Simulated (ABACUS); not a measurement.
TiAs under changes of volume

One of the cells (17.663 Å³/atom); the others are scaled copies at fixed shape and fractional positions:

```
As Ti
1.0
     3.68019    0.00000    0.00000
    -1.84009    3.18714    0.00000
     0.00000    0.00000    6.02367
As Ti
2 2
Direct
  0.33333 0.66667 0.25000
  0.66667 0.33333 0.75000
  0.00000 0.00000 0.00000
  0.00000 0.00000 0.50000
```

The cell is a database's computed one.

| Property | Result |
| --- | --- |
| Program | ABACUS 3.10.1 |
| Functional | PBE |
| Potentials or basis | PseudoDojo NC SR 0.4.1 PBE standard |
| Cutoff | 1143 eV |
| Density cutoff | 4572 eV |
| Basis | plane waves |
| k mesh | 8 × 8 × 5 |
| Occupations | fermi-dirac, width 0.05 eV |
| Spin | no spin polarisation |

| volume (Å³/atom) | energy over the lowest point (meV/atom) | pressure (GPa) |
| --- | --- | --- |
| 16.603 | 34.66 | 9.8 |
| 16.957 | 16.65 | 6.6 |
| 17.310 | 5.31 | 3.7 |
| 17.663 | 0.00 | 1.2 |
| 18.017 | 0.10 | -1.2 |
| 18.370 | 5.09 | -3.3 |
| 18.723 | ? | ? |

Question: What does the run at 18.723 Å³/atom give?

Answer: Energy over the lowest point 14.46 meV/atom; pressure -5.2 GPa.

Worked out: A Birch-Murnaghan fit of order 3 (a polynomial in V^(-2/3)) to the other rows has its minimum at 17.83 Å³/atom with B0 = V·E''(V) = 118 GPa and B' = 4.1 at fixed shape and positions, which overstates the stiffness. It gives 14.51 meV/atom at 18.723 Å³/atom, against the run's 14.46, and -dE/dV = -5.2 GPa, against -5.2.

Energies are extrapolated to zero smearing.

Caveats: there are fewer bands than atomic start orbitals, so a level may be missed at k points of high symmetry.

Timing: 7 timed runs behind this (PBE equation of state; inputs of 4 atoms) needed 25 to 32 s of wall time each (median 29 s), on 4 MPI ranks of Intel Xeon 6975P-C (Granite Rapids). Launch command: `OMP_NUM_THREADS=1 mpirun -np 4 abacus > log`. The hosts were shared, so the times are rough.
